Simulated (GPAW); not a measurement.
# Ba3PbO (Pm-3m) in GPAW: notebook

One crystal, Ba3PbO, is run at these levels: PBEsol; tasks: relaxation of cell and atoms.

Everything below comes from runs of GPAW 26.7.0. Logs are shortened: lines on timing, memory, paths and dates and some standing lists are left out, and cuts for length are marked. The log counts tension as positive stress, the text compression.

### Step 1. The structure

It takes space group Pm-3m (No. 221, cubic). Conventional cell: a = 5.459 Å, b = 5.459 Å, c = 5.459 Å, α = 90.00°, β = 90.00°, γ = 90.00°. Around Pb (site symmetry m-3m) lie 12 Ba at 3.86 Å. Ba (site symmetry 4/mmm) is surrounded by 2 O at 2.73 Å. Around O (site symmetry m-3m) lie 6 Ba at 2.73 Å.

### Step 2. Relaxation of cell and atoms, PBEsol

The input, run.py:

```python
from ase import Atoms
from ase.filters import FrechetCellFilter
from ase.io import write
from ase.optimize import BFGS
from gpaw import GPAW, PW, setup_paths

setup_paths.insert(0, '.')

atoms = Atoms(['Pb', 'Ba', 'Ba', 'Ba', 'O'],
              cell=[[5.459, 0.0, 0.0],
                    [0.0, 5.459, 0.0],
                    [0.0, 0.0, 5.459]],
              scaled_positions=[[0.0, 0.0, 0.0],
                                [0.5, 0.5, 0.0],
                                [0.5, 0.0, 0.5],
                                [0.0, 0.5, 0.5],
                                [0.5, 0.5, 0.5]],
              pbc=True)

calc = GPAW(mode=PW(800),
            xc='PBEsol',
            kpts={'size': (4, 4, 4), 'gamma': True},
            occupations={'name': 'fermi-dirac', 'width': 0.05},
            nbands=41,
            convergence={'density': 1e-05, 'forces': 0.0001},
            maxiter=150,
            txt='gpaw.txt')
atoms.calc = calc
opt = BFGS(FrechetCellFilter(atoms), trajectory='relax.traj', logfile='-')
done = opt.run(fmax=0.02, steps=60)
calc.write('gs.gpw')
write('result.traj', atoms)
print('Converged:', done)
print('Cell:', atoms.cell.cellpar().round(4))
print('Volume:', round(atoms.get_volume(), 4))
print(atoms.get_scaled_positions().round(5))
```

Potentials or basis: PAW data sets generated in the run's folder for this functional, pw.

Started as:

```sh
$ gpaw-setup -f PBEsol Ba O Pb
$ OMP_NUM_THREADS=1 python run.py
```

gpaw.txt:

```text
__  _  _
 | _ |_)|_||  |
 |__||  | ||/\| - 26.7.0

Input parameters:
  mode=PW(ecut=800.0),
  convergence={'density': 1e-05, 'forces': 0.0001},
  kpts=MonkhorstPack(size=(4, 4, 4), gamma=True),
  maxiter=150,
  nbands=41,
  occupations=Occupations(name='fermi-dirac', width=0.05),
  xc=XC(name='PBEsol')

Diagonalizing LCAO Hamiltonian
Converting LCAO to pw mode
    .------------.
   /|            |
  / |            |
 *  |            |
 |  |            |
 |Ba|    O       |
 |  |            |
 |  .--Ba--------.
 | /            /
 |/      Ba    /
 Pb-----------*

Atoms  # Å, Bohr magnetons
|   | symbol |        x |        y |        z |    initial magnetic moments |
|---|--------|----------|----------|----------|-----------------------------|
| 0 |     Pb | 0.000000 | 0.000000 | 0.000000 | ( 0.0000,  0.0000,  0.0000) |
| 1 |     Ba | 2.729500 | 2.729500 | 0.000000 | ( 0.0000,  0.0000,  0.0000) |
| 2 |     Ba | 2.729500 | 0.000000 | 2.729500 | ( 0.0000,  0.0000,  0.0000) |
| 3 |     Ba | 0.000000 | 2.729500 | 2.729500 | ( 0.0000,  0.0000,  0.0000) |
| 4 |      O | 2.729500 | 2.729500 | 2.729500 | ( 0.0000,  0.0000,  0.0000) |

Unit cell  # Å
| periodic |        x |        y |        z |  lengths |    angles |
|----------|----------|----------|----------|----------|-----------|
|      yes | 5.459000 | 0.000000 | 0.000000 | 5.459000 | 90.000000 |
|      yes | 0.000000 | 5.459000 | 0.000000 | 5.459000 | 90.000000 |
|      yes | 0.000000 | 0.000000 | 5.459000 | 5.459000 | 90.000000 |

Number of symmetries: 48
Symmetry operations  # r_c * U_cc + t_c -> r_c
|    | kind |            matrix            |
|----|------|------------------------------|
|  0 |  E   |  1, 0, 0,  0, 1, 0,  0, 0, 1 |
|  1 |  σ   |  1, 0, 0,  0, 1, 0,  0, 0,-1 |
|  2 |  σ   |  1, 0, 0,  0, 0, 1,  0, 1, 0 |
|  3 |  C4  |  1, 0, 0,  0, 0, 1,  0,-1, 0 |
|  4 |  C4  |  1, 0, 0,  0, 0,-1,  0, 1, 0 |
|  5 |  σ   |  1, 0, 0,  0, 0,-1,  0,-1, 0 |
|  6 |  σ   |  1, 0, 0,  0,-1, 0,  0, 0, 1 |
|  7 |  C2  |  1, 0, 0,  0,-1, 0,  0, 0,-1 |
|  8 |  σ   |  0, 1, 0,  1, 0, 0,  0, 0, 1 |
|  9 |  C2  |  0, 1, 0,  1, 0, 0,  0, 0,-1 |
| 10 |  C3  |  0, 1, 0,  0, 0, 1,  1, 0, 0 |
| 11 |  S6  |  0, 1, 0,  0, 0, 1, -1, 0, 0 |
| 12 |  S6  |  0, 1, 0,  0, 0,-1,  1, 0, 0 |
| 13 |  C3  |  0, 1, 0,  0, 0,-1, -1, 0, 0 |
| 14 |  C4  |  0, 1, 0, -1, 0, 0,  0, 0, 1 |
| 15 |  S4  |  0, 1, 0, -1, 0, 0,  0, 0,-1 |
| 16 |  C3  |  0, 0, 1,  1, 0, 0,  0, 1, 0 |
| 17 |  S6  |  0, 0, 1,  1, 0, 0,  0,-1, 0 |
| 18 |  σ   |  0, 0, 1,  0, 1, 0,  1, 0, 0 |
| 19 |  C4  |  0, 0, 1,  0, 1, 0, -1, 0, 0 |
| 20 |  C2  |  0, 0, 1,  0,-1, 0,  1, 0, 0 |
| 21 |  S4  |  0, 0, 1,  0,-1, 0, -1, 0, 0 |
[... 244 lines left out ...]
Stress tensor  # eV/Ang^3
|        x |        y |        z |
|----------|----------|----------|
| 0.003107 | 0.000000 | 0.000000 |
| 0.000000 | 0.003107 | 0.000000 |
| 0.000000 | 0.000000 | 0.003107 |

Forces  # eV/Ang
|        x |        y |        z |
|----------|----------|----------|
|  0.00000 |  0.00000 |  0.00000 |  # Pb   0
|  0.00000 |  0.00000 | -0.00000 |  # Ba   1
|  0.00000 | -0.00000 |  0.00000 |  # Ba   2
| -0.00000 |  0.00000 |  0.00000 |  # Ba   3
| -0.00000 | -0.00000 | -0.00000 |  # O    4

Interpolating wave functions to new cell

         Ba     O
              Ba

                Ba
       Pb

Atoms  # Å, Bohr magnetons
|   | symbol |         x |         y |         z |    initial magnetic moments |
|---|--------|-----------|-----------|-----------|-----------------------------|
| 0 |     Pb |  0.000000 |  0.000000 |  0.000000 | ( 0.0000,  0.0000,  0.0000) |
| 1 |     Ba |  2.728712 |  2.728712 | -0.000000 | ( 0.0000,  0.0000,  0.0000) |
| 2 |     Ba |  2.728712 | -0.000000 |  2.728712 | ( 0.0000,  0.0000,  0.0000) |
| 3 |     Ba | -0.000000 |  2.728712 |  2.728712 | ( 0.0000,  0.0000,  0.0000) |
| 4 |      O |  2.728712 |  2.728712 |  2.728712 | ( 0.0000,  0.0000,  0.0000) |

Unit cell  # Å
| periodic |         x |         y |        z |  lengths |    angles |
|----------|-----------|-----------|----------|----------|-----------|
|      yes |  5.457423 | -0.000000 | 0.000000 | 5.457423 | 90.000000 |
|      yes | -0.000000 |  5.457423 | 0.000000 | 5.457423 | 90.000000 |
|      yes |  0.000000 |  0.000000 | 5.457423 | 5.457423 | 90.000000 |

Number of symmetries: 48
Symmetry operations  # r_c * U_cc + t_c -> r_c
|    | kind |            matrix            |
|----|------|------------------------------|
|  0 |  E   |  1, 0, 0,  0, 1, 0,  0, 0, 1 |
|  1 |  σ   |  1, 0, 0,  0, 1, 0,  0, 0,-1 |
|  2 |  σ   |  1, 0, 0,  0, 0, 1,  0, 1, 0 |
|  3 |  C4  |  1, 0, 0,  0, 0, 1,  0,-1, 0 |
|  4 |  C4  |  1, 0, 0,  0, 0,-1,  0, 1, 0 |
|  5 |  σ   |  1, 0, 0,  0, 0,-1,  0,-1, 0 |
|  6 |  σ   |  1, 0, 0,  0,-1, 0,  0, 0, 1 |
|  7 |  C2  |  1, 0, 0,  0,-1, 0,  0, 0,-1 |
|  8 |  σ   |  0, 1, 0,  1, 0, 0,  0, 0, 1 |
|  9 |  C2  |  0, 1, 0,  1, 0, 0,  0, 0,-1 |
| 10 |  C3  |  0, 1, 0,  0, 0, 1,  1, 0, 0 |
| 11 |  S6  |  0, 1, 0,  0, 0, 1, -1, 0, 0 |
| 12 |  S6  |  0, 1, 0,  0, 0,-1,  1, 0, 0 |
| 13 |  C3  |  0, 1, 0,  0, 0,-1, -1, 0, 0 |
| 14 |  C4  |  0, 1, 0, -1, 0, 0,  0, 0, 1 |
| 15 |  S4  |  0, 1, 0, -1, 0, 0,  0, 0,-1 |
| 16 |  C3  |  0, 0, 1,  1, 0, 0,  0, 1, 0 |
| 17 |  S6  |  0, 0, 1,  1, 0, 0,  0,-1, 0 |
| 18 |  σ   |  0, 0, 1,  0, 1, 0,  1, 0, 0 |
| 19 |  C4  |  0, 0, 1,  0, 1, 0, -1, 0, 0 |
| 20 |  C2  |  0, 0, 1,  0,-1, 0,  1, 0, 0 |
| 21 |  S4  |  0, 0, 1,  0,-1, 0, -1, 0, 0 |
[... 237 lines left out ...]
No gap
No difference between direct/indirect transitions

Stress tensor  # eV/Ang^3
|        x |        y |        z |
|----------|----------|----------|
| 0.002905 | 0.000000 | 0.000000 |
| 0.000000 | 0.002905 | 0.000000 |
| 0.000000 | 0.000000 | 0.002905 |

Forces  # eV/Ang
|       x |        y |       z |
|---------|----------|---------|
| 0.00000 |  0.00000 | 0.00000 |  # Pb   0
| 0.00000 | -0.00000 | 0.00000 |  # Ba   1
| 0.00000 |  0.00000 | 0.00000 |  # Ba   2
| 0.00000 |  0.00000 | 0.00000 |  # Ba   3
| 0.00000 |  0.00000 | 0.00000 |  # O    4

Interpolating wave functions to new cell

         Ba     O
              Ba

                Ba
       Pb

Atoms  # Å, Bohr magnetons
|   | symbol |        x |        y |         z |    initial magnetic moments |
|---|--------|----------|----------|-----------|-----------------------------|
| 0 |     Pb | 0.000000 | 0.000000 | -0.000000 | ( 0.0000,  0.0000,  0.0000) |
| 1 |     Ba | 2.717587 | 2.717587 | -0.000000 | ( 0.0000,  0.0000,  0.0000) |
| 2 |     Ba | 2.717587 | 0.000000 |  2.717587 | ( 0.0000,  0.0000,  0.0000) |
| 3 |     Ba | 0.000000 | 2.717587 |  2.717587 | ( 0.0000,  0.0000,  0.0000) |
| 4 |      O | 2.717587 | 2.717587 |  2.717587 | ( 0.0000,  0.0000,  0.0000) |

Unit cell  # Å
| periodic |        x |        y |         z |  lengths |    angles |
|----------|----------|----------|-----------|----------|-----------|
|      yes | 5.435174 | 0.000000 | -0.000000 | 5.435174 | 90.000000 |
|      yes | 0.000000 | 5.435174 |  0.000000 | 5.435174 | 90.000000 |
|      yes | 0.000000 | 0.000000 |  5.435174 | 5.435174 | 90.000000 |

Number of symmetries: 48
Symmetry operations  # r_c * U_cc + t_c -> r_c
|    | kind |            matrix            |
|----|------|------------------------------|
|  0 |  E   |  1, 0, 0,  0, 1, 0,  0, 0, 1 |
|  1 |  σ   |  1, 0, 0,  0, 1, 0,  0, 0,-1 |
|  2 |  σ   |  1, 0, 0,  0, 0, 1,  0, 1, 0 |
|  3 |  C4  |  1, 0, 0,  0, 0, 1,  0,-1, 0 |
|  4 |  C4  |  1, 0, 0,  0, 0,-1,  0, 1, 0 |
|  5 |  σ   |  1, 0, 0,  0, 0,-1,  0,-1, 0 |
|  6 |  σ   |  1, 0, 0,  0,-1, 0,  0, 0, 1 |
|  7 |  C2  |  1, 0, 0,  0,-1, 0,  0, 0,-1 |
|  8 |  σ   |  0, 1, 0,  1, 0, 0,  0, 0, 1 |
|  9 |  C2  |  0, 1, 0,  1, 0, 0,  0, 0,-1 |
| 10 |  C3  |  0, 1, 0,  0, 0, 1,  1, 0, 0 |
| 11 |  S6  |  0, 1, 0,  0, 0, 1, -1, 0, 0 |
| 12 |  S6  |  0, 1, 0,  0, 0,-1,  1, 0, 0 |
| 13 |  C3  |  0, 1, 0,  0, 0,-1, -1, 0, 0 |
| 14 |  C4  |  0, 1, 0, -1, 0, 0,  0, 0, 1 |
| 15 |  S4  |  0, 1, 0, -1, 0, 0,  0, 0,-1 |
| 16 |  C3  |  0, 0, 1,  1, 0, 0,  0, 1, 0 |
| 17 |  S6  |  0, 0, 1,  1, 0, 0,  0,-1, 0 |
| 18 |  σ   |  0, 0, 1,  0, 1, 0,  1, 0, 0 |
| 19 |  C4  |  0, 0, 1,  0, 1, 0, -1, 0, 0 |
| 20 |  C2  |  0, 0, 1,  0,-1, 0,  1, 0, 0 |
| 21 |  S4  |  0, 0, 1,  0,-1, 0, -1, 0, 0 |
[... 220 lines left out ...]
|         16 |        -5.113 |     2.000 |
|         17 |        -5.113 |     2.000 |
|         18 |         0.082 |     2.000 |
|         19 |         5.257 |     2.000 |
|         20 |         5.257 |     2.000 |
|         21 |         5.257 |     2.000 |
[... 8 lines left out ...]
|         30 |         9.013 |     0.000 |
|         31 |        11.190 |     0.000 |
|        ... |               |           |
|         40 |        15.812 |     0.000 |

No gap
No difference between direct/indirect transitions

Stress tensor  # eV/Ang^3
|         x |         y |         z |
|-----------|-----------|-----------|
| -0.000066 |  0.000000 |  0.000000 |
|  0.000000 | -0.000066 |  0.000000 |
|  0.000000 |  0.000000 | -0.000066 |

Forces  # eV/Ang
|        x |        y |        z |
|----------|----------|----------|
| -0.00000 |  0.00000 |  0.00000 |  # Pb   0
| -0.00000 |  0.00000 |  0.00000 |  # Ba   1
|  0.00000 | -0.00000 |  0.00000 |  # Ba   2
| -0.00000 | -0.00000 |  0.00000 |  # Ba   3
|  0.00000 |  0.00000 | -0.00000 |  # O    4

# Writing to gs.gpw (mode='')
```

Run time: 2.7 min. Hardware: 1 thread of Arm Neoverse V2, shared host; peak memory 0.39 GiB.

Results:

| Property | Result |
| --- | --- |
| Free energy | -23.0786 eV |
| Relaxed volume | 32.11 Å³/atom |
| Relaxed cell | a = 5.435 Å, b = 5.435 Å, c = 5.435 Å, α = 90.00°, β = 90.00°, γ = 90.00° |
| Space group after relaxing (to 0.05 Å) | Pm-3m (No. 221) |
| Energy gained by relaxing | 0.5 meV/atom |
| Ionic steps | 3 |
| Pressure after relaxing | 0.0 GPa |
| Band gap on the k mesh | none (metal or under the smearing width) |

The path:
```
step  energy change (eV)  largest force (eV/Å)  pressure (GPa)  volume (Å³)
   1              0.0000                0.0000           -0.50       162.68
   2             -0.0004                0.0000           -0.47       162.54
   3             -0.0027                0.0000            0.01       160.56
```

Final structure:
```
Pb Ba O
1.0
     5.43517    0.00000    0.00000
     0.00000    5.43517    0.00000
     0.00000    0.00000    5.43517
Pb Ba O
1 3 1
Direct
  0.00000 0.00000 0.00000
  0.50000 0.50000 0.00000
  0.50000 0.00000 0.50000
  0.00000 0.50000 0.50000
  0.50000 0.50000 0.50000
```

Caveat: the real-space grid changes only in steps as the cell moves.

### Step 3. Relaxation of cell and atoms, PBEsol, target pressure 2 GPa, at which the enthalpy is minimised

run.py: that of step 2 with these lines changed.

```diff
@@ -4,2 +4,3 @@
 from ase.optimize import BFGS
+from ase.units import GPa
 from gpaw import GPAW, PW, setup_paths
@@ -28,3 +29,3 @@
 atoms.calc = calc
-opt = BFGS(FrechetCellFilter(atoms), trajectory='relax.traj', logfile='-')
+opt = BFGS(FrechetCellFilter(atoms, scalar_pressure=2 * GPa), trajectory='relax.traj', logfile='-')
 done = opt.run(fmax=0.02, steps=60)
```

Potentials or basis: PAW data sets generated in the run's folder for this functional, pw.

Started as:

```sh
$ gpaw-setup -f PBEsol Ba O Pb
$ OMP_NUM_THREADS=1 python run.py
```

gpaw.txt:

```text
__  _  _
 | _ |_)|_||  |
 |__||  | ||/\| - 26.7.0

Input parameters:
  mode=PW(ecut=800.0),
  convergence={'density': 1e-05, 'forces': 0.0001},
  kpts=MonkhorstPack(size=(4, 4, 4), gamma=True),
  maxiter=150,
  nbands=41,
  occupations=Occupations(name='fermi-dirac', width=0.05),
  xc=XC(name='PBEsol')

Diagonalizing LCAO Hamiltonian
Converting LCAO to pw mode
    .------------.
   /|            |
  / |            |
 *  |            |
 |  |            |
 |Ba|    O       |
 |  |            |
 |  .--Ba--------.
 | /            /
 |/      Ba    /
 Pb-----------*

Atoms  # Å, Bohr magnetons
|   | symbol |        x |        y |        z |    initial magnetic moments |
|---|--------|----------|----------|----------|-----------------------------|
| 0 |     Pb | 0.000000 | 0.000000 | 0.000000 | ( 0.0000,  0.0000,  0.0000) |
| 1 |     Ba | 2.729500 | 2.729500 | 0.000000 | ( 0.0000,  0.0000,  0.0000) |
| 2 |     Ba | 2.729500 | 0.000000 | 2.729500 | ( 0.0000,  0.0000,  0.0000) |
| 3 |     Ba | 0.000000 | 2.729500 | 2.729500 | ( 0.0000,  0.0000,  0.0000) |
| 4 |      O | 2.729500 | 2.729500 | 2.729500 | ( 0.0000,  0.0000,  0.0000) |

Unit cell  # Å
| periodic |        x |        y |        z |  lengths |    angles |
[... 894 lines left out ...]
|-----------|-----------|-----------|
| -0.013492 |  0.000000 |  0.000000 |
|  0.000000 | -0.013492 |  0.000000 |
|  0.000000 |  0.000000 | -0.013492 |

Forces  # eV/Ang
|        x |        y |        z |
|----------|----------|----------|
| -0.00000 |  0.00000 |  0.00000 |  # Pb   0
|  0.00000 |  0.00000 | -0.00000 |  # Ba   1
|  0.00000 | -0.00000 |  0.00000 |  # Ba   2
|  0.00000 | -0.00000 |  0.00000 |  # Ba   3
|  0.00000 |  0.00000 |  0.00000 |  # O    4
[... 6 lines left out ...]
               Ba
       Pb

Atoms  # Å, Bohr magnetons
|   | symbol |        x |         y |         z |    initial magnetic moments |
|---|--------|----------|-----------|-----------|-----------------------------|
| 0 |     Pb | 0.000000 | -0.000000 | -0.000000 | ( 0.0000,  0.0000,  0.0000) |
| 1 |     Ba | 2.676800 |  2.676800 | -0.000000 | ( 0.0000,  0.0000,  0.0000) |
| 2 |     Ba | 2.676800 |  0.000000 |  2.676800 | ( 0.0000,  0.0000,  0.0000) |
| 3 |     Ba | 0.000000 |  2.676800 |  2.676800 | ( 0.0000,  0.0000,  0.0000) |
| 4 |      O | 2.676800 |  2.676800 |  2.676800 | ( 0.0000,  0.0000,  0.0000) |

Unit cell  # Å
| periodic |        x |        y |         z |  lengths |    angles |
|----------|----------|----------|-----------|----------|-----------|
|      yes | 5.353600 | 0.000000 |  0.000000 | 5.353600 | 90.000000 |
|      yes | 0.000000 | 5.353600 | -0.000000 | 5.353600 | 90.000000 |
|      yes | 0.000000 | 0.000000 |  5.353600 | 5.353600 | 90.000000 |

Number of symmetries: 48
Symmetry operations  # r_c * U_cc + t_c -> r_c
|    | kind |            matrix            |
|----|------|------------------------------|
|  0 |  E   |  1, 0, 0,  0, 1, 0,  0, 0, 1 |
|  1 |  σ   |  1, 0, 0,  0, 1, 0,  0, 0,-1 |
|  2 |  σ   |  1, 0, 0,  0, 0, 1,  0, 1, 0 |
|  3 |  C4  |  1, 0, 0,  0, 0, 1,  0,-1, 0 |
|  4 |  C4  |  1, 0, 0,  0, 0,-1,  0, 1, 0 |
|  5 |  σ   |  1, 0, 0,  0, 0,-1,  0,-1, 0 |
|  6 |  σ   |  1, 0, 0,  0,-1, 0,  0, 0, 1 |
|  7 |  C2  |  1, 0, 0,  0,-1, 0,  0, 0,-1 |
|  8 |  σ   |  0, 1, 0,  1, 0, 0,  0, 0, 1 |
[... 251 lines left out ...]
No gap
No difference between direct/indirect transitions

Stress tensor  # eV/Ang^3
|         x |         y |         z |
|-----------|-----------|-----------|
| -0.012437 |  0.000000 |  0.000000 |
|  0.000000 | -0.012437 |  0.000000 |
|  0.000000 |  0.000000 | -0.012437 |

Forces  # eV/Ang
|        x |        y |        z |
|----------|----------|----------|
|  0.00000 | -0.00000 |  0.00000 |  # Pb   0
|  0.00000 | -0.00000 | -0.00000 |  # Ba   1
| -0.00000 |  0.00000 |  0.00000 |  # Ba   2
|  0.00000 | -0.00000 |  0.00000 |  # Ba   3
| -0.00000 |  0.00000 |  0.00000 |  # O    4

# Writing to gs.gpw (mode='')
```

Wall time 3.7 min (1 thread of Arm Neoverse V2, shared host); peak memory 0.38 GiB.

What came out:

```
Free energy                                            : -23.0348 eV
Relaxed volume                                         : 30.69 Å³/atom
Relaxed cell                                           : a = 5.354 Å, b = 5.354 Å, c = 5.354 Å, α = 90.00°, β = 90.00°, γ = 90.00°
Space group after relaxing (to 0.05 Å)                 : Pm-3m (No. 221)
Energy change on relaxing (the enthalpy is what falls) : +8.4 meV/atom
Ionic steps                                            : 4
Pressure after relaxing                                : 2.0 GPa
Band gap on the k mesh                                 : none (metal or under the smearing width)
```

Step by step:
```tsv
step	energy change (eV)	largest force (eV/Å)	pressure (GPa)	volume (Å³)
1	0.0000	0.0000	-0.50	162.68
2	-0.0017	0.0000	-0.33	161.98
3	0.0493	0.0000	2.16	152.90
4	0.0421	0.0000	1.99	153.44
```

Final structure:
```
Pb Ba O
1.0
     5.35360    0.00000    0.00000
     0.00000    5.35360    0.00000
     0.00000    0.00000    5.35360
Pb Ba O
1 3 1
Direct
  0.00000 0.00000 0.00000
  0.50000 0.50000 0.00000
  0.50000 0.00000 0.50000
  0.00000 0.50000 0.50000
  0.50000 0.50000 0.50000
```

Caveat: the real-space grid changes only in steps as the cell moves.
